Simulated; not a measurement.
# YSi2Ir2: a prediction, then the measurements

All numbers below come from an electronic-structure code, DFT PBE, scalar-relativistic, plane waves, PAW.

Cutoff 420 eV; k points 12×12×12 on the computed 5-atom cell (Γ-centred); Gaussian smearing, width 0.10 eV; no spin polarisation.

Relaxed structure, symmetry kept:

```
Y Si Ir
1.0
    -2.03911    2.03911    4.99352
     2.03911   -2.03911    4.99352
     2.03911    2.03911   -4.99352
Y Si Ir
1 2 2
Direct
  0.00000 0.00000 0.00000
  0.37858 0.37858 0.00000
  0.62142 0.62142 0.00000
  0.75000 0.25000 0.50000
  0.25000 0.75000 0.50000
```

* Space group: I4/mmm (No. 139)
* Volume per atom: 16.61 Å³
* Formation energy from the elements' standard states (uncorrected): -1.082 eV/atom
* Kohn–Sham band gap: none (metal)
* Density of states at the Fermi level: 2.21 states/eV per cell
* Löwdin character within 0.5 eV of the Fermi level: Ir 5d 35 %, Y 4d 32 %, Si 3p 20 %, unprojected 7 %
* Bulk modulus: 174 GPa
* Its pressure derivative: 4.9
* Bader charges (e): Y (1 in the cell) 1.71, Si (2 in the cell) 0.61, Ir (2 in the cell) -1.46

Spin-orbit coupling is left out, which matters for the bands of heavy elements.

**Measured values to compare with.**

“Superconductivity in the YIr2Si2 and LaIr2Si2 Polymorphs”, 2012, arxiv:1205.6667 reports, for a powder of YSi2Ir2 at 300 K: lattice constant a 4.0483 ± 0.0002 Å.

Against the measured lattice constant a of YSi2Ir2, 4.0483 Å (300 K; powder; the paper above), the calculated 4.078 Å is off by +0.7 %. The calculation is for 0 K without zero-point motion.

Time and hardware: 12 of the runs behind this took 1.4 s to 2.4 min of wall time each (median 58 s), on 1 to 2 threads of Arm Neoverse V1 (where recorded). Of these: PBE fixed-volume relaxation (7 runs), 50 to 63 s each on one thread; PBE cell relaxation, 1.9 min on one thread; PBE single point, 2.4 min on one thread. Each time covers all that its run computed. Some hosts were shared with other jobs. The program was a development build.
